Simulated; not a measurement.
# ZnCdTe2: the cell at several levels of theory, part 2 of 3

Plane waves. The steps go on from the part before.

### Step 3. r2SCAN: cell and atoms

Start: the result of step 2.

File input.yaml:

```yaml
crystal:
  lattice:
    - [2.2599557624, 1.3047860678, 7.4182652234]
    - [-2.2599557624, 1.3047860678, 7.4182652234]
    - [0.0, -2.6095721356, 7.4182652234]
  atoms:
    - { symbol: Zn, position: [0.500443373, 0.500443373, 0.500443373] }
    - { symbol: Cd, position: [0.9986549105, 0.9986549105, 0.9986549105] }
    - { symbol: Te, position: [0.870528542, 0.870528542, 0.870528542] }
    - { symbol: Te, position: [0.3803731745, 0.3803731745, 0.3803731745] }
kpoints:
  mp_grid: { grid: [6, 6, 6] }
hamiltonian:
  xc: r2scan
scf:
  occupations: { method: fermi_dirac, width: 0.02 }
relax:
  f_tol: 0.005
  cell: {}
```

Command:

```bash
$ dft run input.yaml --threads 2 --pin off --max-ram 2211MiB --backend cpu --events-out ev --progress --plain --runs-dir out
```

The log of the run:

```text
Warning: RAYON_NUM_THREADS=2 ignored (pool sized by the plan → 2); use --threads N
basis.fft_grid_basis auto: the FFT boxes are laid along the combinations [[1, 0, -1], [0, 1, -1], [0, 0, 1]] of the cell's own vectors, 4.520, 4.520 and 7.864 Å long. The dense box has 36×36×60 points. Along the cell's own vectors, as sized, it would have 60×60×60, 2.78 times as many. Of the 6 symmetry operations that the crystal satisfies within crystal.symmetry.tolerance (time reversal apart; of a slab, those that keep its plane) the dense box along the cell's own vectors carries 6, and the one as laid loses 4 of those. basis.fft_grid_basis: typed keeps the cell's own vectors: state it where this run's energies or levels are differenced outside the engine with another run's, or held beside a run that keeps those vectors.
Engine: dft, aarch64-unknown-linux-gnu
Pseudopotentials: kind: paw
Pseudopotential: Zn, paw, valence charge 12, recommended cutoff 500 eV (meta_gga), Zn.paw
Pseudopotential: Cd, paw, valence charge 20, recommended cutoff 500 eV (meta_gga), Cd.paw
Pseudopotential: Te, paw, valence charge 16, recommended cutoff 500 eV (meta_gga), Te.paw
Functional definition: r2SCAN
  parameter k0 = 0.174
  parameter k1 = 0.065
  parameter a1 = 4.9479
  exchange = r2scan_x(k0 = k0, k1 = k1, a1 = a1)
  correlation = r2scan_c
Crystal: 4 atoms, lattice volume = 131.248 Å³
Basis set: ecut = 500 eV, 3357 PW (Γ), FFT grids on a1−a3, a2−a3, a3, exchange–correlation on 144×144×240 points (64 copies of the dense FFT grid, shifted against one another)
Bands: 39, of which v1, the nominal top of the filled ones, is band 32 counted from 1 (31 counted from 0)
Symmetry: 6 space group operations
Space group: R3m (ITA 160), of the structure as read, at distance tolerance 5.1e-5 Å
k-points: 32 of 216 (time reversal used)
Non-local potential: Zn, projectors of the file, l = 0: 2, l = 1: 2, l = 2: 3, l = 3: 1
Non-local potential: Cd, projectors of the file, l = 0: 3, l = 1: 2, l = 2: 2, l = 3: 1
Non-local potential: Te, projectors of the file, l = 0: 2, l = 1: 2, l = 2: 2, l = 3: 2
PAW form: soft (Blöchl's): semilocal exchange-correlation on the pseudo side does not see the compensation charge
PAW frozen core: Zn, regenerated for the run's functional (the file was generated under x = pbe(κ = 0.804, μ = 0.2195149727645171), c = pbe(β = 0.06672455060314922))
PAW frozen core: Cd, regenerated for the run's functional (the file was generated under x = pbe(κ = 0.804, μ = 0.2195149727645171), c = pbe(β = 0.06672455060314922))
PAW frozen core: Te, regenerated for the run's functional (the file was generated under x = pbe(κ = 0.804, μ = 0.2195149727645171), c = pbe(β = 0.06672455060314922))
PAW one-centre angular grid: Zn, 590 points (default); XC on 261 of its mesh's 2673 points in the sphere
PAW one-centre angular grid: Cd, 590 points (default); XC on 160 Gauss nodes
PAW one-centre angular grid: Te, 590 points (default); XC on 160 Gauss nodes
Initial density: superposition of atomic densities (neutral atoms: chi_scale 0, normalization atom), corrected by the library's trained network
Initial wavefunctions: pseudopotential atomic-orbital guess
Functional: x = r2scan, c = r2scan; τ floored in thin density (d = 2e-4 eV/Å³)
SCF iter   1: F=—  HF=-25585.663347 eV  |F-HF|=—  |Δ(HF+E_count)|=         —  Δρ=8.91e-3  dr2=5.16e-2  dr2_τ=1.27e-2  ethr=1.77e-3  ⟨swp⟩=7.6  Hψ=5307  notcnv=0  defer=2
preconditioner: auto → Resta (q_TF=auto, 2.421 Å⁻¹)  ε∞=4.0  [insulator: Δε(μ)=1.074 eV  Ē_g=11.312 eV  σ=0.020 eV  W_gap=1.00  n_scr=28 (ndim 8)  ℏωp=19.4 eV  f_vac=0.165  D(μ)=0.00/eV (n_scr^D=0)  ε∞_Penn≈4.0]
SCF iter   2: F=—  HF=-25585.663713 eV  |F-HF|=—  |Δ(HF+E_count)|=   3.66e-4  Δρ=2.00e-3  dr2=3.61e-3  dr2_τ=5.63e-4  ethr=8.06e-5  ⟨swp⟩=2.8  Hψ=2266  notcnv=0  defer=66
SCF iter   3: F=—  HF=-25585.662617 eV  |F-HF|=—  |Δ(HF+E_count)|=   1.10e-3  Δρ=2.04e-3  dr2=2.76e-3  dr2_τ=1.47e-4  ethr=5.64e-6  ⟨swp⟩=2.0  Hψ=1804  notcnv=0  defer=34
automatic band count: iteration 3 solves 38 bands in place of 39: the levels show a gap, and the empty bands left out lie too high to hold charge; the band table lists the bands solved (type scf.n_extra_bands for more)
SCF iter   4: F=—  HF=-25585.663042 eV  |F-HF|=—  |Δ(HF+E_count)|=   4.26e-4  Δρ=7.56e-4  dr2=5.20e-4  dr2_τ=1.86e-5  ethr=4.32e-6  ⟨swp⟩=1.8  Hψ=1241  notcnv=0  defer=34
SCF iter   5: F=—  HF=-25585.663156 eV  |F-HF|=—  |Δ(HF+E_count)|=   1.14e-4  Δρ=1.64e-4  dr2=4.93e-5  dr2_τ=2.06e-6  ethr=8.12e-7  ⟨swp⟩=2.9  Hψ=2296  notcnv=0  defer=34
SCF iter   6: F=—  HF=-25585.663163 eV  |F-HF|=—  |Δ(HF+E_count)|=   6.83e-6  Δρ=3.87e-5  dr2=1.95e-6  dr2_τ=3.83e-8  ethr=7.71e-8  ⟨swp⟩=2.0  Hψ=1735  notcnv=0  defer=34
SCF iter   7: F=—  HF=-25585.663164 eV  |F-HF|=—  |Δ(HF+E_count)|=   7.33e-7  Δρ=1.23e-5  dr2=2.52e-7  dr2_τ=2.78e-9  ethr=3.05e-9  ⟨swp⟩=2.0  Hψ=2206  notcnv=0  defer=34
SCF iter   8: F=-25585.663164 eV  HF=-25585.663164 eV  |F-HF|=3.67e-9  |Δ(HF+E_count)|=   9.78e-8  Δρ=4.62e-6  dr2=3.27e-8  dr2_τ=1.06e-9  ethr=1.56e-10  ⟨swp⟩=5.0  Hψ=4558  notcnv=0
SCF 1 converged in 8 iterations: F = -25585.663164 eV  dr2 = 3.27e-8
relax step   1: F+E_penalty+E_count = -25585.66316397 eV  Δ(F+E_penalty+E_count) = +0.000e0 eV  max|allowed force component| = 2.289e-2 eV/Å  Δτ_max = 0.0000 Å  P = -1.236 GPa  Ω = 131.248 Å³  (8 SCF iters, dr2 threshold 1.00e-7 eV, accepted)
Crystal: 4 atoms, lattice volume = 125.417 Å³
Basis set: ecut = 500 eV, 3201 PW (Γ), FFT grids on a1−a3, a2−a3, a3, exchange–correlation on 144×144×240 points (64 copies of the dense FFT grid, shifted against one another)
Initial density: handed on by an earlier stage of this run
Initial wavefunctions: those handed on with the density
iter 1 solved again at ethr=8.61e-6 eV; its pass at ethr=3.10e-3 eV (dr2=5.51e-3 eV) is discarded
SCF iter   1: F=—  HF=-25585.580896 eV  |F-HF|=—  |Δ(HF+E_count)|=         —  Δρ=1.90e-3  dr2=5.94e-3  dr2_τ=6.26e-2  ethr=8.61e-6  ⟨swp⟩=2.0  Hψ=6293  notcnv=0
automatic band count: iteration 1 solves 37 bands in place of 39: the levels show a gap, and the empty bands left out lie too high to hold charge; the band table lists the bands solved (type scf.n_extra_bands for more)
preconditioner: auto → Resta (q_TF=auto, 2.439 Å⁻¹)  ε∞=4.5  [insulator: Δε(μ)=1.188 eV  Ē_g=10.690 eV  σ=0.020 eV  W_gap=1.00  n_scr=28 (ndim 8)  ℏωp=19.9 eV  f_vac=0.143  D(μ)=0.00/eV (n_scr^D=0)  ε∞_Penn≈4.5]
SCF iter   2: F=—  HF=-25585.675014 eV  |F-HF|=—  |Δ(HF+E_count)|=   9.41e-2  Δρ=7.15e-4  dr2=8.80e-4  dr2_τ=5.35e-5  ethr=8.61e-6  ⟨swp⟩=3.1  Hψ=2688  notcnv=0
SCF iter   3: F=—  HF=-25585.675090 eV  |F-HF|=—  |Δ(HF+E_count)|=   7.57e-5  Δρ=4.28e-4  dr2=3.60e-4  dr2_τ=5.85e-6  ethr=1.37e-6  ⟨swp⟩=2.2  Hψ=2144  notcnv=0
SCF iter   4: F=—  HF=-25585.675095 eV  |F-HF|=—  |Δ(HF+E_count)|=   5.69e-6  Δρ=1.22e-4  dr2=2.86e-5  dr2_τ=1.48e-6  ethr=5.63e-7  ⟨swp⟩=2.0  Hψ=1758  notcnv=0
SCF iter   5: F=—  HF=-25585.675097 eV  |F-HF|=—  |Δ(HF+E_count)|=   1.53e-6  Δρ=5.35e-5  dr2=3.30e-6  dr2_τ=6.54e-8  ethr=4.46e-8  ⟨swp⟩=2.0  Hψ=2177  notcnv=0
SCF iter   6: F=—  HF=-25585.675100 eV  |F-HF|=—  |Δ(HF+E_count)|=   2.78e-6  Δρ=3.62e-5  dr2=1.68e-6  dr2_τ=1.56e-8  ethr=5.16e-9  ⟨swp⟩=2.0  Hψ=1584  notcnv=0
SCF iter   7: F=-25585.675099 eV  HF=-25585.675099 eV  |F-HF|=1.01e-7  |Δ(HF+E_count)|=   4.56e-7  Δρ=1.68e-5  dr2=3.22e-7  dr2_τ=2.59e-9  ethr=6.25e-10  ⟨swp⟩=3.7  Hψ=5034  notcnv=0
SCF 2 converged in 7 iterations: F = -25585.675099 eV  dr2 = 3.22e-7
relax step   2: F+E_penalty+E_count = -25585.67509901 eV  Δ(F+E_penalty+E_count) = -1.194e-2 eV  max|allowed force component| = 5.908e-2 eV/Å  Δτ_max = 0.0033 Å  P = +0.725 GPa  Ω = 125.417 Å³  energy of the carried Pulay correction = +1.113e-3 eV  (7 SCF iters, dr2 threshold 4.00e-7 eV, accepted)
Crystal: 4 atoms, lattice volume = 127.464 Å³
Basis set: ecut = 500 eV, 3273 PW (Γ), FFT grids on a1−a3, a2−a3, a3, exchange–correlation on 144×144×240 points (64 copies of the dense FFT grid, shifted against one another)
iter 1 solved again at ethr=1.34e-6 eV; its pass at ethr=3.10e-3 eV (dr2=8.60e-4 eV) is discarded
SCF iter   1: F=—  HF=-25585.666875 eV  |F-HF|=—  |Δ(HF+E_count)|=         —  Δρ=7.53e-4  dr2=8.18e-4  dr2_τ=9.15e-3  ethr=1.34e-6  ⟨swp⟩=2.8  Hψ=6222  notcnv=0
automatic band count: iteration 1 solves 37 bands in place of 39: the levels show a gap, and the empty bands left out lie too high to hold charge; the band table lists the bands solved (type scf.n_extra_bands for more)
preconditioner: auto → Resta (q_TF=auto, 2.432 Å⁻¹)  ε∞=4.5  [insulator: Δε(μ)=1.244 eV  Ē_g=10.607 eV  σ=0.020 eV  W_gap=1.00  n_scr=28 (ndim 8)  ℏωp=19.7 eV  f_vac=0.155  D(μ)=0.00/eV (n_scr^D=0)  ε∞_Penn≈4.5]
SCF iter   2: F=—  HF=-25585.679255 eV  |F-HF|=—  |Δ(HF+E_count)|=   1.24e-2  Δρ=2.95e-4  dr2=1.33e-4  dr2_τ=8.27e-6  ethr=1.28e-6  ⟨swp⟩=2.9  Hψ=2476  notcnv=0
SCF iter   3: F=—  HF=-25585.679216 eV  |F-HF|=—  |Δ(HF+E_count)|=   3.89e-5  Δρ=1.70e-4  dr2=5.27e-5  dr2_τ=7.48e-7  ethr=2.07e-7  ⟨swp⟩=2.0  Hψ=1344  notcnv=0
SCF iter   4: F=—  HF=-25585.679222 eV  |F-HF|=—  |Δ(HF+E_count)|=   5.77e-6  Δρ=4.24e-5  dr2=4.09e-6  dr2_τ=2.09e-7  ethr=8.24e-8  ⟨swp⟩=2.0  Hψ=1760  notcnv=0
SCF iter   5: F=—  HF=-25585.679222 eV  |F-HF|=—  |Δ(HF+E_count)|=   5.88e-7  Δρ=2.49e-5  dr2=6.32e-7  dr2_τ=1.03e-8  ethr=6.39e-9  ⟨swp⟩=2.0  Hψ=1789  notcnv=0
SCF iter   6: F=-25585.679222 eV  HF=-25585.679222 eV  |F-HF|=3.31e-7  |Δ(HF+E_count)|=   3.13e-7  Δρ=1.70e-5  dr2=3.63e-7  dr2_τ=3.77e-9  ethr=6.25e-10  ⟨swp⟩=5.0  Hψ=4391  notcnv=0
SCF 3 converged in 6 iterations: F = -25585.679222 eV  dr2 = 3.63e-7
relax step   3: F+E_penalty+E_count = -25585.67922216 eV  Δ(F+E_penalty+E_count) = -4.123e-3 eV  max|allowed force component| = 2.101e-2 eV/Å  Δτ_max = 0.0070 Å  P = -0.037 GPa  Ω = 127.464 Å³  energy of the carried Pulay correction = +7.164e-4 eV  (6 SCF iters, dr2 threshold 4.00e-7 eV, accepted)
Crystal: 4 atoms, lattice volume = 127.409 Å³
iter 1 solved again at ethr=6.45e-8 eV; its pass at ethr=3.10e-3 eV (dr2=4.13e-5 eV) is discarded
SCF iter   1: F=—  HF=-25585.679084 eV  |F-HF|=—  |Δ(HF+E_count)|=         —  Δρ=1.71e-4  dr2=4.90e-5  dr2_τ=3.25e-4  ethr=6.45e-8  ⟨swp⟩=3.0  Hψ=5555  notcnv=0
automatic band count: iteration 1 solves 37 bands in place of 39: the levels show a gap, and the empty bands left out lie too high to hold charge; the band table lists the bands solved (type scf.n_extra_bands for more)
preconditioner: auto → Resta (q_TF=auto, 2.433 Å⁻¹)  ε∞=4.5  [insulator: Δε(μ)=1.217 eV  Ē_g=10.615 eV  σ=0.020 eV  W_gap=1.00  n_scr=28 (ndim 8)  ℏωp=19.7 eV  f_vac=0.152  D(μ)=0.00/eV (n_scr^D=0)  ε∞_Penn≈4.5]
SCF iter   2: F=—  HF=-25585.679325 eV  |F-HF|=—  |Δ(HF+E_count)|=   2.41e-4  Δρ=9.80e-5  dr2=1.03e-5  dr2_τ=2.11e-7  ethr=6.45e-8  ⟨swp⟩=2.3  Hψ=2322  notcnv=0
SCF iter   3: F=—  HF=-25585.679274 eV  |F-HF|=—  |Δ(HF+E_count)|=   5.09e-5  Δρ=4.65e-5  dr2=3.06e-6  dr2_τ=3.91e-8  ethr=1.61e-8  ⟨swp⟩=1.9  Hψ=1264  notcnv=0
SCF iter   4: F=—  HF=-25585.679274 eV  |F-HF|=—  |Δ(HF+E_count)|=   4.26e-7  Δρ=1.51e-5  dr2=2.96e-7  dr2_τ=4.23e-9  ethr=4.78e-9  ⟨swp⟩=2.0  Hψ=1552  notcnv=0
SCF iter   5: F=—  HF=-25585.679274 eV  |F-HF|=—  |Δ(HF+E_count)|=   2.97e-8  Δρ=7.25e-6  dr2=6.92e-8  dr2_τ=8.37e-10  ethr=4.62e-10  ⟨swp⟩=2.0  Hψ=1729  notcnv=0
SCF iter   6: F=-25585.679274 eV  HF=-25585.679274 eV  |F-HF|=3.91e-9  |Δ(HF+E_count)|=   3.58e-9  Δρ=2.10e-6  dr2=9.25e-9  dr2_τ=1.49e-10  ethr=4.31e-11  ⟨swp⟩=5.0  Hψ=4511  notcnv=0
SCF 4 converged in 6 iterations: F = -25585.679274 eV  dr2 = 9.25e-9
relax step   4: F+E_penalty+E_count = -25585.67927405 eV  Δ(F+E_penalty+E_count) = -5.189e-5 eV  max|allowed force component| = 9.764e-3 eV/Å  Δτ_max = 0.0042 Å  P = -0.009 GPa  Ω = 127.409 Å³  energy of the carried Pulay correction = +7.270e-4 eV  (6 SCF iters, dr2 threshold 2.76e-8 eV, accepted)
Crystal: 4 atoms, lattice volume = 127.375 Å³
iter 1 solved again at ethr=1.24e-8 eV; its pass at ethr=3.10e-3 eV (dr2=7.93e-6 eV) is discarded
SCF iter   1: F=—  HF=-25585.679274 eV  |F-HF|=—  |Δ(HF+E_count)|=         —  Δρ=6.91e-5  dr2=8.59e-6  dr2_τ=5.17e-5  ethr=1.24e-8  ⟨swp⟩=2.8  Hψ=5533  notcnv=0
automatic band count: iteration 1 solves 37 bands in place of 39: the levels show a gap, and the empty bands left out lie too high to hold charge; the band table lists the bands solved (type scf.n_extra_bands for more)
preconditioner: auto → Resta (q_TF=auto, 2.433 Å⁻¹)  ε∞=4.5  [insulator: Δε(μ)=1.218 eV  Ē_g=10.615 eV  σ=0.020 eV  W_gap=1.00  n_scr=28 (ndim 8)  ℏωp=19.7 eV  f_vac=0.152  D(μ)=0.00/eV (n_scr^D=0)  ε∞_Penn≈4.5]
SCF iter   2: F=—  HF=-25585.679337 eV  |F-HF|=—  |Δ(HF+E_count)|=   6.32e-5  Δρ=3.76e-5  dr2=1.55e-6  dr2_τ=4.03e-8  ethr=1.24e-8  ⟨swp⟩=2.0  Hψ=2209  notcnv=0
SCF iter   3: F=—  HF=-25585.679295 eV  |F-HF|=—  |Δ(HF+E_count)|=   4.20e-5  Δρ=1.96e-5  dr2=5.32e-7  dr2_τ=7.08e-9  ethr=2.42e-9  ⟨swp⟩=2.2  Hψ=1473  notcnv=0
SCF iter   4: F=—  HF=-25585.679295 eV  |F-HF|=—  |Δ(HF+E_count)|=   1.04e-7  Δρ=1.22e-5  dr2=1.44e-7  dr2_τ=1.53e-9  ethr=8.32e-10  ⟨swp⟩=2.0  Hψ=1533  notcnv=0
SCF iter   5: F=—  HF=-25585.679295 eV  |F-HF|=—  |Δ(HF+E_count)|=   5.86e-8  Δρ=2.55e-6  dr2=1.54e-8  dr2_τ=1.58e-10  ethr=2.25e-10  ⟨swp⟩=2.0  Hψ=1521  notcnv=0
SCF iter   6: F=-25585.679295 eV  HF=-25585.679295 eV  |F-HF|=5.06e-10  |Δ(HF+E_count)|=   3.70e-9  Δρ=9.07e-7  dr2=1.62e-9  dr2_τ=3.35e-11  ethr=9.31e-12  ⟨swp⟩=5.0  Hψ=4513  notcnv=0
SCF 5 converged in 6 iterations: F = -25585.679295 eV  dr2 = 1.62e-9
relax step   5: F+E_penalty+E_count = -25585.67929516 eV  Δ(F+E_penalty+E_count) = -2.111e-5 eV  max|allowed force component| = 4.387e-4 eV/Å  Δτ_max = 0.0015 Å  P = -0.001 GPa  Ω = 127.375 Å³  energy of the carried Pulay correction = +7.336e-4 eV  (6 SCF iters, dr2 threshold 5.96e-9 eV, accepted)
Initial wavefunctions: pseudopotential atomic-orbital guess (no wavefunctions were taken with the density)
iter 1 solved again at ethr=2.93e-7 eV; its pass at ethr=3.10e-3 eV (dr2=1.88e-4 eV) is discarded
SCF iter   1: F=—  HF=-25585.678619 eV  |F-HF|=—  |Δ(HF+E_count)|=         —  Δρ=3.50e-5  dr2=2.42e-7  dr2_τ=2.13e-6  ethr=2.93e-7  ⟨swp⟩=3.1  Hψ=8704  notcnv=0
preconditioner: auto → Resta (q_TF=auto, 2.433 Å⁻¹)  ε∞=4.0  [insulator: Δε(μ)=1.218 eV  Ē_g=11.323 eV  σ=0.020 eV  W_gap=1.00  n_scr=28 (ndim 8)  ℏωp=19.7 eV  f_vac=0.152  D(μ)=0.00/eV (n_scr^D=0)  ε∞_Penn≈4.0]
SCF iter   2: F=—  HF=-25585.678626 eV  |F-HF|=—  |Δ(HF+E_count)|=   6.40e-6  Δρ=2.44e-5  dr2=2.46e-7  dr2_τ=4.32e-8  ethr=3.78e-10  ⟨swp⟩=3.0  Hψ=2554  notcnv=0
SCF iter   3: F=—  HF=-25585.678626 eV  |F-HF|=—  |Δ(HF+E_count)|=   1.03e-7  Δρ=6.41e-6  dr2=8.46e-9  dr2_τ=6.53e-9  ethr=3.78e-10  ⟨swp⟩=2.0  Hψ=1543  notcnv=0
SCF iter   4: F=—  HF=-25585.678626 eV  |F-HF|=—  |Δ(HF+E_count)|=   2.82e-9  Δρ=8.78e-7  dr2=6.86e-10  dr2_τ=8.60e-11  ethr=1.32e-11  ⟨swp⟩=2.0  Hψ=2272  notcnv=0
SCF iter   5: F=—  HF=-25585.678626 eV  |F-HF|=—  |Δ(HF+E_count)|=  8.95e-10  Δρ=3.85e-7  dr2=7.95e-11  dr2_τ=1.21e-11  ethr=1.07e-12  ⟨swp⟩=2.0  Hψ=2240  notcnv=0
SCF iter   6: F=-25585.678626 eV  HF=-25585.678626 eV  |F-HF|=0.00e0  |Δ(HF+E_count)|=  1.60e-10  Δρ=1.51e-7  dr2=1.34e-11  dr2_τ=2.85e-12  ethr=1.00e-12  ⟨swp⟩=5.0  Hψ=4849  notcnv=0
SCF 6 converged in 6 iterations: F = -25585.678626 eV  dr2 = 1.34e-11
relax step   6: F+E_penalty+E_count = -25585.67862574 eV  Δ(F+E_penalty+E_count) = +6.694e-4 eV  max|allowed force component| = 4.134e-4 eV/Å  Δτ_max = 0.0000 Å  P = -0.006 GPa  Ω = 127.375 Å³  stress off target by 7.12e-3 GPa  SCF on the basis re-selected at this cell (its energy is not comparable with the rows above)  (6 SCF iters)
basis re-selected at this cell: Δ(F+E_penalty+E_count) = +6.694e-4 eV, ΔP = -0.006 GPa vs the last step (what re-selecting the basis moved, of the pressure what is left beyond the Pulay correction that the steps carried, after the strain that the cell walked since its last selection, with what the two solves' SCF thresholds leave and, on support functions, any second-order correction that the steps lacked; it is no measure of the basis error at this ecutwfc). This SCF's stress stands 7.12e-3 GPa from its target on what of the cell is left free (relax.cell.stress_tol is 5.00e-2 GPa) and its largest allowed force component is 4.13e-4 eV/Å (relax.f_tol is 5.00e-3 eV/Å): within both
SCF converged after 6 iterations
Free energy (F): -25585.678626 eV
Harris-Foulkes:  -25585.678626 eV  (|F-HF|=0.00e0)
Internal energy: -25585.678626 eV  (E = F + TS)
E sigma→0 (E₀):  -25585.678626 eV
Fermi energy:    7.416349 eV
--- Per-component energies (eV) ---
  E_band       = -1129.501810
  E_kinetic    = 995.648363
  E_local      = -8870.112020  (includes V_loc(G=0)·N_el)
  E_nonlocal   = 32.188771
  E_hartree    = 4478.621814
  E_xc         = -521.778803
  E_vxc        = -521.752033  (∫ρ·V_xc dr)
  E_paw        = -15330.240178  (= ΣΔE_a)
  E_vpaw       = -1756.645025  (= ΣTr[D̂ρ^β])
  E_aug_tail   = -0.000106  (compensation charges beyond the density's cutoff)
  E_vtau       = 33.926819  (kinetic-family band-sum trace: ∫τ·v_τ [+ j·A + Jᵃ·Aᵃ] dr)
  E_ewald      = -6369.828789
  E_core_change = -0.177678  (= ΣΔE_core)
  E_smearing   = -0.000000  (= −TS)
  E_closure    = 0.000000  (closes the sum)
  Σ components = -25585.678626   (vs F -25585.678626, Δ=0.00e0)
--- Forces (eV/Å), atoms counted from 1 ---
  atom   1  Zn     0.00000000    -0.00000000    -0.00024236
  atom   2  Cd     0.00000000    -0.00000000    -0.00019620
  atom   3  Te     0.00000000     0.00000000     0.00002737
  atom   4  Te     0.00000000     0.00000000     0.00041416
  max |Σ_I F_I| component: 2.96e-6 eV/Å
--- Stress (GPa, compression-positive) ---
       -0.005635       0.000000       0.000000
        0.000000      -0.005635      -0.000000
        0.000000      -0.000000      -0.007123
  P = ⅓ Tr σ = -0.0061 GPa (-0.061 kbar)
--- Relaxed structure (5 steps of the walk, 5 accepted, 1 SCFs on fresh bases) ---
  F+E_penalty+E_count = -25585.67862574 eV   max|allowed force component| = 4.134e-4 eV/Å   (the final SCF, on the basis selected at the relaxed cell)
  cell:  # Å, volume = 127.3749 Å³
    - [2.235654348058516, 1.2907556396665418, 7.356714071418565]
    - [-2.235654348058516, 1.2907556396665418, 7.356714071418565]
    - [-2.9566121338893235e-33, -2.5815112793330828, 7.356714071418565]
  atoms:
    - { symbol: Zn, position: [0.5004831012041531, 0.5004831012041531, 0.5004831012041532] }
    - { symbol: Cd, position: [0.9984406985968637, 0.9984406985968637, 0.9984406985968638] }
    - { symbol: Te, position: [0.8704252611923832, 0.8704252611923832, 0.8704252611923832] }
    - { symbol: Te, position: [0.3806509390065994, 0.3806509390065994, 0.3806509390065995] }
```

It took 85 s on 2 threads of Arm Neoverse V1, shared host; peak memory 0.76 GiB.

The steps:

| step | energy change (meV/atom) | largest force (eV/Å) | pressure (GPa) | volume (Å³/atom) |
| --- | --- | --- | --- | --- |
| 1 | 0.0 | 0.0229 | -1.24 | 32.812 |
| 2 | -3.0 | 0.0591 | 0.72 | 31.354 |
| 3 | -4.0 | 0.0210 | -0.04 | 31.866 |
| 4 | -4.0 | 0.0098 | -0.01 | 31.852 |
| 5 | -4.0 | 0.0004 | 0.00 | 31.844 |
| 6 | -3.9 | 0.0004 | -0.01 | 31.844 |

Step 6 solves the same cell on a plane-wave basis chosen anew, so the energy can jump there without a move.

The table lists every geometry solved, with passes on a fresh basis, whose energies don't compare exactly with the rows above.

```
                       before   after   change
                a (Å)   4.520   4.471  -1.08 %
                c (Å)  22.255  22.070  -0.83 %
     volume (Å³/atom)  32.812  31.844  -2.95 %
shortest distance (Å)   2.672   2.645  -1.03 %
          space group     R3m     R3m     same
```

(Continued in part 3 of 3.)
